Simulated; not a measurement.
## Notes on KAuS

```
K Au S
1.0
     3.13640    3.90558    0.00000
     3.13640   -3.90558    0.00000
     0.00000    0.00000   -6.48774
K Au S
2 2 2
Cartesian
  3.1364 -0.9920 -4.8658
  3.1364 0.9920 -1.6219
  0.0000 0.0000 0.0000
  0.0000 0.0000 -3.2439
  3.1364 2.2809 -4.8658
  3.1364 -2.2809 -1.6219
```

The numbers come from plane-wave PAW DFT: PBE, no spin polarisation, 420 eV, 5×5×4 Γ-centred k points, fermi-dirac occupations (width 0.1 eV). Nothing was relaxed.

(1) What does the stress say?

(2) Which element gives electrons and which takes them?

(3) Which atom feels the largest force, and which way?

(4) Metal or insulator? Give the gap.

Origin: a database entry at a rescaled volume. Caveats: no spin-orbit coupling, which can shift this gap by tenths of an eV.

## Answers

(1) The pressure is 3.0 GPa (compression positive), so with the atoms held at these fractions the cell would first expand. The principal stresses 1.6, 3.6, 3.9 GPa differ, so its shape would change too.

(2) Bader charges in e: K +0.80, Au -0.09, S -0.71. In the mean K gives up most and S takes most.

(3) The largest is on S5 (and as large on other atoms): 0.54 eV/Å, components (0.00, -0.54, 0.00). It makes 135° with the line to a nearest neighbour, Au3 at 2.30 Å, pointing away from it.

(4) The gap is 2.02 eV, indirect (the least direct gap found is 2.23 eV).

The run behind this (6 atoms in its input) took 67 s (wall time) on one thread (processor not recorded). The program was a development build.
